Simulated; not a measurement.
Symmetry broken, then relaxed in InP

Level of theory: DFT r2SCAN, scalar-relativistic, plane waves, PAW. The runs took a 500 eV cutoff, a Γ-centred 4×4×4 mesh and Gaussian smearing (0.05 eV). No spin polarisation. Energies are free energies at this smearing, counted from the undisturbed cell; pressure is positive in compression.

The starting cell (relaxed at this level):

```
In P
1.0
     5.90714    0.00000    5.90714
     5.90714    5.90714    0.00000
     0.00000    5.90714    5.90714
In P
8 8
Direct
  0.50000 0.50000 0.00000
  0.50000 0.00000 0.00000
  0.00000 0.50000 0.00000
  0.00000 0.00000 0.00000
  0.50000 0.50000 0.50000
  0.50000 0.00000 0.50000
  0.00000 0.50000 0.50000
  0.00000 0.00000 0.50000
  0.37500 0.37500 0.37500
  0.37500 0.87500 0.37500
  0.87500 0.37500 0.37500
  0.87500 0.87500 0.37500
  0.37500 0.37500 0.87500
  0.37500 0.87500 0.87500
  0.87500 0.37500 0.87500
  0.87500 0.87500 0.87500
```

The atoms are displaced (Å, in the unstrained cell):

| atom | ux | uy | uz |
| --- | --- | --- | --- |
| In1 | -0.022 | -0.084 | 0.052 |
| In2 | -0.028 | 0.012 | -0.006 |
| In3 | -0.089 | -0.020 | -0.013 |
| In4 | 0.013 | 0.118 | -0.011 |
| In5 | 0.010 | 0.054 | -0.027 |
| In6 | 0.038 | 0.092 | -0.008 |
| In7 | 0.001 | 0.002 | 0.084 |
| In8 | -0.008 | -0.082 | 0.003 |
| P9 | 0.007 | 0.060 | -0.052 |
| P10 | -0.008 | -0.060 | -0.013 |
| P11 | 0.014 | -0.006 | 0.052 |
| P12 | 0.010 | 0.035 | -0.078 |
| P13 | 0.021 | -0.054 | 0.018 |
| P14 | 0.064 | 0.012 | 0.019 |
| P15 | 0.122 | 0.001 | 0.026 |
| P16 | -0.145 | -0.081 | -0.045 |

Cell and atoms are then relaxed.

Problem. Does the relaxation return to the undisturbed structure?

Solution. Yes (up to a choice of domain or origin): same space group and volume, and an energy 0.0 meV/atom from it. The disturbance itself cost 44.2 meV/atom. The final space group reads F-43m (tolerance 0.05 Å) and the volume changes by -0.07 %.

Final structure:

```
In P
1.0
     5.90663    0.00200    5.90782
     5.90692    5.90795    0.00172
     0.00349    5.90617    5.90633
In P
8 8
Direct
  0.50043 0.49990 0.99948
  0.50002 0.99980 0.99996
  0.00001 0.49968 0.00047
  0.99964 0.00005 0.99988
  0.50005 0.50030 0.49997
  0.49949 0.00063 0.50022
  0.00018 0.50015 0.49975
  0.00012 0.99952 0.49988
  0.37518 0.37556 0.37466
  0.37507 0.87524 0.37506
  0.87509 0.37460 0.37547
  0.87459 0.87513 0.37499
  0.37506 0.37483 0.87507
  0.37471 0.87495 0.87523
  0.87533 0.37499 0.87487
  0.87503 0.87468 0.87502
```

The relaxation, step by step (energy from the first step; small jumps at an unchanged geometry come where the plane waves are selected anew for the new cell):

| step | ΔE (meV/atom) | largest force component (eV/Å) | pressure (GPa) |
| --- | --- | --- | --- |
| 1 | 0.0 | 1.470 | 0.56 |
| 2 | -40.1 | 0.578 | 0.63 |
| 3 | -44.2 | 0.007 | 0.04 |
| 4 | -44.2 | 0.007 | 0.04 |

Cost: 3 runs of about 18 core-minutes in all, on Intel Xeon Platinum 8259CL (Skylake/Cascade Lake) (shared hosts).